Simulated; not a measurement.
**How much do the gradients of Cs3BiSe3 depend on the method?**

Cell: a computed structure from the Materials Project (it need not be an observed phase).

Space group P2_13 (No. 198); a = 10.7308 Å.

```csv
site,Wyckoff,site symmetry,x,y,z
Cs1,4a,.3.,0.1798,0.6798,0.8202
Cs2,4a,.3.,0.3115,0.6885,0.1885
Cs3,4a,.3.,0.9299,0.4299,0.0701
Bi,4a,.3.,0.5286,0.4714,0.9714
Se,12b,1,0.2920,0.3969,0.9961
```

One atom of each set is listed.

First run. All values are calculated (DFT, PBE, plane waves and PAW, scalar-relativistic, 420 eV cutoff, Γ-centred 3×3×3 k-points, Fermi–Dirac smearing 0.02 eV), not measured.

| site | V_zz (10²¹ V/m²) | η |
| --- | --- | --- |
| Cs1 | 2.53 | 0.00 |
| Cs2 | -4.37 | 0.00 |
| Cs3 | -1.66 | 0.00 |
| Bi | -26.5 | 0.00 |
| Se | 31.3 | 0.14 |

Second run. The same atoms and settings, except that the functional is r2SCAN and the cutoff is 500 eV.

Task: What does the second run give?

Result: 

```csv
site,V_zz,η,change of V_zz
Cs1,2.45,0.00,-0.08
Cs2,-4.73,0.00,-0.36
Cs3,-1.76,0.00,-0.10
Bi,-30.8,0.00,-4.34
Se,32.6,0.13,+1.24
```

The largest change of V_zz is on Bi, from -26.5 to -30.8. In per cent, |V_zz| changes by -3 to +8 on Cs, +16 on Bi, +4 on Se (all sites that start above 0.5).

Spin–orbit coupling is left out, which by the program's warning shifts gradients at and beside Bi by some per cent, and by up to a factor of two.

Of two timed runs behind this (inputs of 28 atoms), the shorter took 3.2 min of wall time and the longer 9.1 min, on one thread of Arm Neoverse V2. Launch command: `dft run input.yaml --threads 1 --pin off --max-ram 3072MiB --backend cpu --events-out ev --progress --plain --runs-dir out`. The hosts were shared, so the times are rough. The program was a development build.
